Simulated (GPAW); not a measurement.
Runs of GPAW 26.7.0 on NbB2. Symmetry: P6/mmm, No. 191, hexagonal system. Conventional cell: a = 3.086 Å, b = 3.086 Å, c = 3.306 Å, α = 90.00°, β = 90.00°, γ = 120.00°. Nb (site symmetry 6/mmm) has 12 B at 2.43 Å as nearest neighbours. Around B (site symmetry -6m2) lie 3 B at 1.78 Å. 

| task | level | potentials or basis | cell | smearing | optimizer | fmax | max steps | convergence | band path | gap on the mesh (eV) | pressure (GPa) | relaxed volume (Å³/atom) |
| --- | --- | --- | --- | --- | --- | --- | --- | --- | --- | --- | --- | --- |
| single point | PBE | GPAW PAW data sets (gpaw-data 1.2.1), pw | as given | gaussian 0.012 eV | - | - | - | - | - | none | 5.1 | - |
| relaxation of cell and atoms | RPBE | the program's PAW data sets (release 1.2.1) made for this functional, pw | relaxed | fermi-dirac 0.05 eV | LBFGS | 0.05 eV/Å | 60 | density=1e-05 forces=0.0001 | - | none | 0.2 | 9.38 |
| relaxation of cell and atoms | PBE+D4 | GPAW PAW data sets (gpaw-data 1.2.1), pw | relaxed | fermi-dirac 0.05 eV | FIRE | 0.02 eV/Å | 40 | density=1e-05 forces=0.0001 | - | none | 0.0 | (b) |
| band structure | revPBE | the program's PAW data sets (release 1.2.1) made for this functional, pw | as given | fermi-dirac 0.05 eV | - | - | - | - | GMKGALHA,LM,KH | - | 8.5 | - |
| single point | PBE | GPAW PAW data sets (gpaw-data 1.2.1), pw | as given | gaussian 0.015 eV | - | - | - | - | - | none | 5.1 | - |
| relaxation of cell and atoms | RPBE+D3(BJ) | the program's PAW data sets (release 1.2.1) made for this functional, pw | relaxed | fermi-dirac 0.05 eV | BFGS | 0.05 eV/Å | 100 | density=1e-05 forces=0.0001 | - | none | 0.0 | 8.16 |
| single point | PBE | GPAW PAW data sets (gpaw-data 1.2.1), pw | as given | gaussian 0.013 eV | - | - | - | - | - | none | 5.1 | - |
| relaxation of cell and atoms | BLYP | PAW data sets generated in the run's folder for this functional, pw | relaxed | fermi-dirac 0.05 eV | BFGS | 0.01 eV/Å | 40 | density=1e-05 forces=0.0001 | - | none | -0.1 | (a) |

Alike in all rows: no spin polarisation; k mesh 10 × 10 × 8; cutoff (eV) 800.

Task: Fill in the values left out.

Result: (a) 9.53; (b) 9.01.

Caveats: the real-space grid changes only in steps as the cell moves (some runs); pairwise dispersion overbinds metals, which lowers pressure and volume (some runs); the volume moved by -10 % from the deposited cell, more than functionals usually miss (some runs).

A k mesh can miss the band edges, and the runs leave out spin-orbit coupling on Nb.

A gap of «none» marks a metal or a gap under the smearing width.

Wall times with 3 atoms in the input: PBE single point (3 runs), 43 s each; revPBE band structure, 93 s; RPBE cell relaxation, 2.1 min; RPBE+D3(BJ) cell relaxation, 2.8 min; BLYP cell relaxation, 4.3 min; PBE+D4 cell relaxation, 15 min. They ran on one thread of Arm Neoverse V1. Each time covers all that its run computed. The hosts were shared with other jobs, which can slow a run.
